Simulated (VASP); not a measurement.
# BaO2 (I4/mmm) in VASP: further runs

One crystal, BaO2, is run at these levels: PBE; tasks: single point, relaxation of cell and atoms.

Everything below comes from runs of VASP 6.6.1. Logs are shortened: lines on timing, memory, paths and dates and some standing lists are left out, and cuts for length are marked.

### 1 The structure

The structure is tetragonal, space group I4/mmm (No. 139). Conventional cell: a = 3.835 Å, b = 3.835 Å, c = 6.924 Å, α = 90.00°, β = 90.00°, γ = 90.00°. Ba (site symmetry 4/mmm) has 10 O at 2.72 to 2.81 Å as nearest neighbours. O (site symmetry 4mm) is surrounded by 1 O at 1.49 Å.

The cell is a database's computed one.

### 2 Single point, PBE

File INCAR:

```
PREC = Accurate
ENCUT = 520
EDIFF = 1E-6
ISMEAR = 0
SIGMA = 0.02
LREAL = F
LASPH = T
NELM = 100
ALGO = Fast
ISIF = 2
LWAVE = F
LCHARG = F
GGA = PE
NBANDS = 18
```

File KPOINTS:

```
Automatic mesh
0
Gamma
  10 10 10
```

File POSCAR:

```
BaO2
1.0
   -1.9176020635      1.9176020635      3.4622055956
    1.9176020635     -1.9176020635      3.4622055956
    1.9176020635      1.9176020635     -3.4622055956
Ba O
1 2
Direct
    0.0000000000      0.0000000000      0.0000000000
    0.3922816181      0.3922816181      0.0000000000
    0.6077183819      0.6077183819      0.0000000000
```

Potentials or basis: VASP PAW PBE potentials, release 64 (Ba_sv, O).

On the command line:

```sh
cat potpaw_PBE.64/Ba_sv/POTCAR potpaw_PBE.64/O/POTCAR > POTCAR
mpirun -np 1 vasp_std > vasp.out
```

OUTCAR:

```text
PREC = Accurate
   ENCUT = 520
   EDIFF = 1E-6
   ISMEAR = 0
   LREAL = F
   LASPH = T
   NELM = 100
   ISIF = 2
   GGA = PE

 ion  position               nearest neighbor table
   1  0.000  0.000  0.000-   2 2.72   3 2.72   3 2.81   2 2.81   3 2.81   3 2.81   3 2.81   2 2.81
                             2 2.81   2 2.81
   2  0.392  0.392  0.000-   3 1.49   1 2.72   1 2.81   1 2.81   1 2.81   1 2.81
   3  0.608  0.608  0.000-   2 1.49   1 2.72   1 2.81   1 2.81   1 2.81   1 2.81

  LATTYP: Found a body centered tetragonal cell.
 ALAT       =     3.8352041270
 C/A-ratio  =     1.8054869994

  Lattice vectors:

 A1 = (  -1.9176020635,   1.9176020635,   3.4622055956)
 A2 = (   1.9176020635,  -1.9176020635,   3.4622055956)
 A3 = (   1.9176020635,   1.9176020635,  -3.4622055956)

Analysis of symmetry for initial positions (statically):
=====================================================================
 Subroutine PRICEL returns:
 Original cell was already a primitive cell.

 Routine SETGRP: Setting up the symmetry group for a
 body centered tetragonal supercell.

 Subroutine GETGRP returns: Found 16 space group operations
 (whereof 16 operations were pure point group operations)
 out of a pool of 16 trial point group operations.

The static configuration has the point symmetry D_4h.

Analysis of symmetry for dynamics (positions and initial velocities):
=====================================================================
 Subroutine PRICEL returns:
 Original cell was already a primitive cell.

 Routine SETGRP: Setting up the symmetry group for a
 body centered tetragonal supercell.

 Subroutine GETGRP returns: Found 16 space group operations
 (whereof 16 operations were pure point group operations)
 out of a pool of 16 trial point group operations.

The dynamic configuration has the point symmetry D_4h.

 Subroutine INISYM returns: Found 16 space group operations
 (whereof 16 operations are pure point group operations),
 and found     1 'primitive' translations

----------------------------------------------------------------------------------------

                                     Primitive cell

  volume of cell :      50.9249

  direct lattice vectors                    reciprocal lattice vectors
    -1.917602063  1.917602063  3.462205596     0.000000000  0.260742314  0.144416611
     1.917602063 -1.917602063  3.462205596     0.260742314  0.000000000  0.144416611
     1.917602063  1.917602063 -3.462205596     0.260742314  0.260742314  0.000000000

  length of vectors
     4.397870273  4.397870273  4.397870273     0.298064946  0.298064946  0.368745317

  position of ions in fractional coordinates (direct lattice)
     0.000000000  0.000000000  0.000000000
     0.392281618  0.392281618  0.000000000
     0.607718382  0.607718382  0.000000000

  ion indices of the primitive-cell ions
   primitive index   ion index
                 1           1
                 2           2
                 3           3

----------------------------------------------------------------------------------------

 KPOINTS: Automatic mesh

Automatic generation of k-mesh.
 Grid dimensions read from file:
 generate k-points for:   10   10   10

 Generating k-lattice:

  Cartesian coordinates                     Fractional coordinates (reciprocal lattice)
     0.000000000  0.026074231  0.014441661     0.100000000 -0.000000000  0.000000000
     0.026074231  0.000000000  0.014441661    -0.000000000  0.100000000  0.000000000
     0.026074231  0.026074231  0.000000000     0.000000000  0.000000000  0.100000000

  Length of vectors
     0.029806495  0.029806495  0.036874532

  Shift w.r.t. Gamma in fractional coordinates (k-lattice)
     0.000000000  0.000000000  0.000000000

 Subroutine IBZKPT returns following result:
 ===========================================

 Found    102 irreducible k-points:

 Following reciprocal coordinates:
            Coordinates               Weight
  0.000000  0.000000  0.000000      1.000000
  0.100000 -0.000000  0.000000      8.000000
  0.200000 -0.000000  0.000000      8.000000
  0.300000 -0.000000  0.000000      8.000000
  0.400000 -0.000000  0.000000      8.000000
  0.500000  0.000000  0.000000      4.000000
[... 16 lines left out ...]
  0.300000  0.300000  0.000000      8.000000
  0.400000  0.300000  0.000000     16.000000
 [... further k-points ...]
   k-points           NKPTS =    102   k-points in BZ     NKDIM =    102   number of bands    NBANDS=     18
   number of dos      NEDOS =    301   number of ions     NIONS =      3
   total plane-waves  NPLWV =  46656
   dimension x,y,z NGX =    36 NGY =   36 NGZ =   36
   dimension x,y,z NGXF=    72 NGYF=   72 NGZF=   72
   ions per type =               1   2
   NGX,Y,Z   is equivalent  to a cutoff of  13.61, 13.61, 13.61 a.u.
   NGXF,Y,Z  is equivalent  to a cutoff of  27.22, 27.22, 27.22 a.u.
 SYSTEM =  unknown system
   PREC   = accura    normal or accurate (medium, high low for compatibility)
   ISTART =      0    job   : 0-new  1-cont  2-samecut
   ICHARG =      2    charge: 1-file 2-atom 10-const
   ISPIN  =      1    spin polarized calculation?
   LNONCOLLINEAR =      F non collinear calculations
   LSORBIT =      F    spin-orbit coupling
   LASPH  =      T    aspherical Exc in radial PAW
   ENCUT  =  520.0 eV  38.22 Ry    6.18 a.u.   8.18  8.18  8.18*2*pi/ulx,y,z
   NELM   =    100;   NELMIN=  2; NELMDL= -5     # of ELM steps
   EDIFF  = 0.1E-05   stopping-criterion for ELM
   LREAL  =      F    real-space projection
   EDIFFG = 0.1E-04   stopping-criterion for IOM
   NSW    =      0    number of steps for IOM
   IBRION =     -1    ionic relax: 0-MD 1-quasi-New 2-CG
   NFREE  =      0    steps in history (QN), initial steepest desc. (CG)
   ISIF   =      2    stress and relaxation
   ISYM   =      2    0-nonsym 1-usesym 2-fastsym
   POTIM  = 0.5000    time-step for ionic-motion
   TEBEG  =    0.0;   TEEND  =   0.0 temperature during run
   PSTRESS=    0.0 pullay stress
   NELECT =      22.0000    total number of electrons
   NUPDOWN=      -1.0000    fix difference up-down
   EMIN   =  10.00;   EMAX   =-10.00  energy-range for DOS
   EFERMI =   0.00;   METHOD = LEGACY
   ISMEAR =     0;   SIGMA  =   0.02  broadening in eV -4-tet -1-fermi 0-gaus
   EFERMI_NEDOS =   21; number of points for ismear=-14 and -15
   IALGO  =     68    algorithm
   IMIX   =      4    mixing-type and parameters
     AMIX     =   0.40;   BMIX     =  1.00
     AMIX_MAG =   1.60;   BMIX_MAG =  1.00
  volume/ion in A,a.u.               =      16.97       114.55
  Fermi-wavevector in a.u.,A,eV,Ry     =   1.237578  2.338683 20.838661  1.531598
  Thomas-Fermi vector in A             =   2.372139
   LORBIT       =      0    0 simple, 1 ext, 2 COOP (PROOUT), +10 PAW based schemes
   GGA     = PE    functional components
   LHFCALC =     F    Hartree Fock is set to
   AEXX    =    0.0000 exact exchange contribution
   IVDW    =     0    specifies the selected vdW correction
   LEPSILON=     F    determine dielectric tensor
   LRPA    =     F    only Hartree local field effects (RPA)
 non-spin polarized calculation
 RMM-DIIS sequential band-by-band and
 Gauss-broadening in eV      SIGMA  =   0.02
  energy-cutoff  :      520.00
  volume of cell :       50.92
 maximum number of plane-waves:      1389
 NGX is ok and might be reduce to    36
   NGX = 17   NGY = 17   NGZ = 17

 number of electron      22.0000000 magnetization

 Free energy of the ion-electron system (eV)
  ---------------------------------------------------
  ext. energy  EPLUGINS =         0.00000000
  ---------------------------------------------------
  free energy    TOTEN  =       -17.36731062 eV

  energy without entropy =      -17.36731062  energy(sigma->0) =      -17.36731062

 E-fermi :   2.4765     XC(G=0):  -9.7959

 val. band max:        2.3145475868   @ k =   0.5000   0.5000   0.5000
 cond. band min:       4.5275417227   @ k =   0.5000   0.5000   0.5000
 fundamental gap:      2.2129941359
 Fermi energy:         2.4765314564

 k-point     1 :       0.0000    0.0000    0.0000
  band No.  band energies     occupation
      1     -24.0858      2.00000
      2     -18.2373      2.00000
      3     -12.0000      2.00000
      4      -8.8710      2.00000
      5      -8.8293      2.00000
      6      -8.8293      2.00000
[... 10 lines left out ...]
     17       9.9450      0.00000
     18       9.9450      0.00000

 k-point     2 :       0.1000   -0.0000    0.0000
  band No.  band energies     occupation
      1     -24.0643      2.00000
      2     -18.2687      2.00000
      3     -12.0167      2.00000
      4      -8.9126      2.00000
      5      -8.8566      2.00000
      6      -8.8135      2.00000
[... 10 lines left out ...]
     17       9.6815      0.00000
     18       9.8987      0.00000

 k-point     3 :       0.2000   -0.0000    0.0000
  band No.  band energies     occupation
      1     -24.0069      2.00000
      2     -18.3525      2.00000
      3     -12.0600      2.00000
      4      -9.0162      2.00000
      5      -8.9246      2.00000
      6      -8.7711      2.00000
[... 10 lines left out ...]
     17      10.1046      0.00000
     18      10.2038      0.00000

 k-point     4 :       0.3000   -0.0000    0.0000
  band No.  band energies     occupation
      1     -23.9334      2.00000
      2     -18.4590      2.00000
      3     -12.1130      2.00000
      4      -9.1350      2.00000
      5      -9.0030      2.00000
      6      -8.7161      2.00000
[... 375 lines left out ...]
      4      -9.1407      2.00000
      5      -8.8408      2.00000
      6      -8.7780      2.00000
[... 10 lines left out ...]
     17       9.4676      0.00000
     18      10.8205      0.00000

 k-point    23 :       0.3000    0.3000    0.0000
  band No.  band energies     occupation
      1     -23.8208      2.00000
      2     -18.4958      2.00000
      3     -12.2697      2.00000
      4      -9.5981      2.00000
      5      -9.0895      2.00000
      6      -9.0418      2.00000
[... 10 lines left out ...]
     17      11.5289      0.00000
     18      13.1095      0.00000

 k-point    24 :       0.4000    0.3000    0.0000
  band No.  band energies     occupation
      1     -23.7907      2.00000
      2     -18.4962      2.00000
      3     -12.3059      2.00000
      4      -9.7062      2.00000
      5      -9.2718      2.00000
      6      -8.9256      2.00000
[... 10 lines left out ...]
     17      11.5257      0.00000
     18      13.5488      0.00000

 [... further k-points ...]
[... 5 lines left out ...]
  --------------------------------------------------------------------------------------
  -------------------------------------------------------------------------------------
  Total        0.5432465      0.5432465      0.7171173      0.0000000      0.0000000      0.0000000
  in kB       17.0914008     17.0914008     22.5616560      0.0000000      0.0000000      0.0000000
  external PRESSURE =      18.9148192 kB  Pullay stress =       0.0000000 kB

 VOLUME and BASIS-vectors are now :
 -----------------------------------------------------------------------------
  energy-cutoff  :      520.00
  volume of cell :       50.92
      direct lattice vectors                 reciprocal lattice vectors
    -1.917602063  1.917602063  3.462205596     0.000000000  0.260742314  0.144416611
     1.917602063 -1.917602063  3.462205596     0.260742314  0.000000000  0.144416611
     1.917602063  1.917602063 -3.462205596     0.260742314  0.260742314  0.000000000

 POSITION                                       TOTAL-FORCE (eV/Angst)
 -----------------------------------------------------------------------------------
      0.00000      0.00000      0.00000        -0.000000     -0.000000      0.000000
      0.00000      0.00000      2.71632        -0.000000     -0.000000     -0.211679
      0.00000      0.00000      4.20809         0.000000      0.000000      0.211679
 -----------------------------------------------------------------------------------
    total drift:                               -0.000000      0.000000     -0.000000

  FREE ENERGIE OF THE ION-ELECTRON SYSTEM (eV)
  ---------------------------------------------------
  free  energy   TOTEN  =       -17.3673106204 eV

  energy  without entropy=      -17.3673106204  energy(sigma->0) =      -17.36731062
```

Wall time 2.6 min (1 thread of Intel Xeon Platinum 8488C (Sapphire Rapids), shared host); peak memory 0.27 GiB.

What came out:

```yaml
Free_energy: -17.3673 eV
Pressure: 1.9 GPa
Largest_force: 0.212 eV/Å
Band_gap_on_the_k_mesh: 2.21 eV, direct
```

Forces in eV/Å, atoms in the order of the input:
```
Ba   0.000  0.000  0.000
O    0.000  0.000 -0.212
O    0.000  0.000  0.212
```

Stress tensor (GPa, compression positive):
```
1.71 0.00 0.00
0.00 1.71 0.00
0.00 0.00 2.26
```

Caveat: spin-orbit coupling is left out, which moves the levels of the heavy elements.

### 3 Relaxation of cell and atoms, PBE

This run uses another cell than the first one, of 16.94 Å³/atom, 0.998 times its volume.

File INCAR:

```
SYSTEM = BaO2
PREC     = Accurate       ! precision mode
ENCUT    = 600            ! plane-wave cutoff, eV
EDIFF    = 1E-6           ! SCF threshold, eV
ISMEAR   = 0              ! smearing method
SIGMA    = 0.02           ! smearing width, eV
LREAL    = .False.        ! projectors in reciprocal space
LASPH    = .True.         ! aspherical terms in the spheres
NELM     = 100            ! most SCF steps
ALGO     = Fast           ! electronic algorithm
ISIF     = 3              ! what is computed and relaxed
LWAVE    = .False.        ! write WAVECAR
LCHARG   = .False.        ! write CHGCAR
GGA      = PE             ! functional
IBRION   = 2              ! ionic algorithm
NSW      = 100            ! ionic steps
EDIFFG   = -0.01          ! ionic threshold
```

File KPOINTS:

```
regular mesh
0
Gamma
  10 10 10
  0 0 0
```

File POSCAR:

```
BaO2
1.0
   -1.9190074200      1.9190074200      3.4490995400
    1.9190074200     -1.9190074200      3.4490995400
    1.9190074200      1.9190074200     -3.4490995400
Ba O
1 2
Direct
    0.0000000000      0.0000000000      0.0000000000
    0.3916642400      0.3916642400      0.0000000000
    0.6083357900      0.6083357900      0.0000000000
```

Potentials or basis: VASP PAW PBE potentials, release 64 (Ba_sv, O).

On the command line:

```sh
cat potpaw_PBE.64/Ba_sv/POTCAR potpaw_PBE.64/O/POTCAR > POTCAR
mpirun -np 1 vasp_std > vasp.out
```

Wall time 7.5 min (1 thread of Intel Xeon Platinum 8488C (Sapphire Rapids), shared host); peak memory 0.28 GiB.

The run converged. Its results:

* Free energy: -17.3782 eV
* Relaxed volume: 17.35 Å³/atom
* Relaxed cell: a = 4.430 Å, b = 4.430 Å, c = 4.430 Å, α = 128.29°, β = 128.29°, γ = 76.15°
* Space group after relaxing (to 0.05 Å): I4/mmm (No. 139)
* Energy gained by relaxing: 2.3 meV/atom
* Ionic steps: 11
* Pressure after relaxing: 0.0 GPa
* Largest force after relaxing: 0.006 eV/Å
* Band gap on the k mesh: 2.25 eV, direct

Forces on the atoms (eV/Å):
```
Ba   0.000  0.000  0.000
O    0.000  0.000  0.006
O    0.000  0.000 -0.006
```

The path:
```
step  energy change (eV)  largest force (eV/Å)  pressure (GPa)  volume (Å³)
   1              0.0000                0.1060            1.81        50.81
   2             -0.0027                0.4067           -0.71        52.23
   3             -0.0051                0.2070            0.26        51.64
   4             -0.0062                0.0856           -0.15        52.23
   5             -0.0066                0.0118           -0.02        52.04
   6             -0.0066                0.0156           -0.02        52.03
   7             -0.0067                0.0066            0.02        52.02
   8             -0.0068                0.0072            0.06        52.02
   9             -0.0068                0.0081            0.06        52.02
  10             -0.0068                0.0263           -0.05        52.07
  11             -0.0068                0.0060            0.01        52.04
```

Final structure:
```
Ba O
1.0
    -1.93159    1.93159    3.48701
     1.93159   -1.93159    3.48701
     1.93159    1.93159   -3.48701
Ba O
1 2
Direct
  0.00000 0.00000 0.00000
  0.39224 0.39224 0.00000
  0.60776 0.60776 0.00000
```

Levels at points of the mesh, in eV from the valence-band top:
```
           k point  band 8  band 9  band 10  band 11  band 12  band 13  band 14  band 15
(0.00, 0.00, 0.00)   -3.35   -3.35    -1.03    -1.03     3.28     4.44     4.83     6.75
(0.50, 0.00, 0.00)   -4.52   -4.35    -0.42    -0.28     2.93     4.87     5.80     6.94
(0.50, 0.50, 0.00)   -3.20   -3.07    -2.07    -0.25     4.54     6.08     6.31     7.60
(0.50, 0.50, 0.50)   -3.39   -3.39     0.00     0.00     2.25     4.00     5.62     7.70
```

Caveat: spin-orbit coupling is left out, which moves the levels of the heavy elements.

### 4 Single point, PBE

This run uses another cell than the first one, of 16.94 Å³/atom, 0.998 times its volume.

File INCAR:

```
SYSTEM = BaO2
ALGO = Normal
EDIFF = 1E-6
ENCUT = 520
GGA = PE
ISIF = 2
ISMEAR = 0
LASPH = .TRUE.
LCHARG = .FALSE.
LREAL = .FALSE.
LWAVE = .FALSE.
NBANDS = 18
NELM = 100
PREC = Accurate
SIGMA = 0.1
```

File KPOINTS:

```
k-points
0
G
  6 6 6
  0 0 0
```

POSCAR is that of step 3.

On the command line:

```sh
cat potpaw_PBE.64/Ba_sv/POTCAR potpaw_PBE.64/O/POTCAR > POTCAR
mpirun -np 1 vasp_std > vasp.out
```

Run time: 26 s. Hardware: 1 thread of Intel Xeon Platinum 8488C (Sapphire Rapids), shared host; peak memory 0.2 GiB.

The run converged. Its results:

```yaml
Free_energy: -17.3666 eV
Pressure: 1.9 GPa
Largest_force: 0.118 eV/Å
Band_gap_on_the_k_mesh: 2.22 eV, direct
```

Forces in eV/Å, atoms in the order of the input:
```
Ba   0.000  0.000  0.000
O    0.000  0.000 -0.118
O    0.000  0.000  0.118
```

Stress tensor (GPa, compression positive):
```
1.72 0.00 0.00
0.00 1.72 0.00
0.00 0.00 2.37
```

Levels at points of the mesh, in eV from the valence-band top:
```
           k point  band 9  band 10  band 11  band 12  band 13  band 14
(0.00, 0.00, 0.00)   -3.40    -1.09    -1.09     3.30     4.54     4.96
(0.50, 0.00, 0.00)   -4.44    -0.43    -0.30     3.00     4.92     5.89
(0.50, 0.50, 0.00)   -3.09    -2.16    -0.25     4.68     6.19     6.42
(0.50, 0.50, 0.50)   -3.42     0.00     0.00     2.22     4.15     5.75
```

Caveat: spin-orbit coupling is left out, which moves the levels of the heavy elements.

### 5 Overview

| task | cell | k mesh | cutoff (eV) | smearing | gap on the mesh (eV) | pressure (GPa) | largest force (eV/Å) |
| --- | --- | --- | --- | --- | --- | --- | --- |
| single point | I4/mmm, 16.97 Å³/atom | 10 × 10 × 10 | 520 | gaussian 0.02 eV | 2.21 | 1.9 | 0.21 |
| relaxation of cell and atoms | relaxed | 10 × 10 × 10 | 600 | gaussian 0.02 eV | 2.25 | 0.0 | 0.01 |
| single point | I4/mmm, 16.94 Å³/atom | 6 × 6 × 6 | 520 | gaussian 0.1 eV | 2.22 | 1.9 | 0.12 |

Alike in all rows: level PBE; potentials or basis VASP PAW PBE potentials, release 64 (Ba_sv, O); no spin polarisation.

Caveats: spin-orbit coupling is left out, which moves the levels of the heavy elements.

Absolute energies hang on the potentials; compare differences alone.
